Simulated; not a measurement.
**WO$_{3}$: do energies and stresses tell the same story?**

Theory: DFT PBE, scalar-relativistic, plane waves, PAW.

Plane waves to 420 eV, a k mesh through Γ of 8×8×8 on the computed 4-atom cell and Gaussian smearing (0.02 eV); no spin polarisation.

Relaxed cell: Pm-3m, a = 3.826 Å, b = 3.826 Å, c = 3.826 Å, α = 90.00°, β = 90.00°, γ = 90.00°, 4 atoms in the primitive cell. This form isn't the usual stable structure of the compound.

Energies at zero smearing and pressures from the stress tensor, at volumes with shape and atoms relaxed:
```
V (Å³/atom) E − E(first) (meV/atom) P (GPa)
     12.323                     0.00    39.63
     12.743                   -87.11    27.14
     13.163                  -144.06    16.57
     13.583                  -175.39     7.60
     14.003                  -185.11     0.00
     14.423                  -176.44    -6.43
     14.843                  -152.20   -11.88
     15.403                   -99.84   -17.86
```

Problem. Check P = −dE/dV between neighbouring volumes, and get the bulk modulus from the pressures alone.

Solution. With 1 eV/Å³ = 160.2 GPa:
| middle V (Å³/atom) | −ΔE/ΔV (GPa) | mean P (GPa) |
| --- | --- | --- |
| 12.533 | 33.224 | 33.390 |
| 12.953 | 21.721 | 21.855 |
| 13.373 | 11.945 | 12.084 |
| 13.793 | 3.708 | 3.802 |
| 14.213 | -3.305 | -3.215 |
| 14.633 | -9.246 | -9.159 |
| 15.123 | -14.976 | -14.871 |

The two differ by 0.17 GPa at most. The mean of two end pressures misses the average over a step by about ΔV² P″/12, up to 0.17 GPa here; with that taken off 0.01 GPa remains. Around V = 14.003 Å³/atom, the two neighbours give B = −V ΔP/ΔV = 14.003 × 14.03 / 0.840 = 233.9 GPa, against B0 = 232.5 GPa from the Birch–Murnaghan fit of the energies.

Spin–orbit coupling is left out, which can shift energies with elements as heavy as these.

Wall times with 4 atoms in the input, where recorded: PBE single point (8 runs), 1.8 to 41 s each; PBE cell relaxation, 14 s. They ran on one thread of Arm Neoverse V2. Launch command: `dft run input.yaml --threads 1 --pin off --max-ram 2560MiB --backend cpu --events-out ev --progress --plain --runs-dir out`. Each time covers all that its run computed. The hosts were shared with other jobs. The program was a development build.
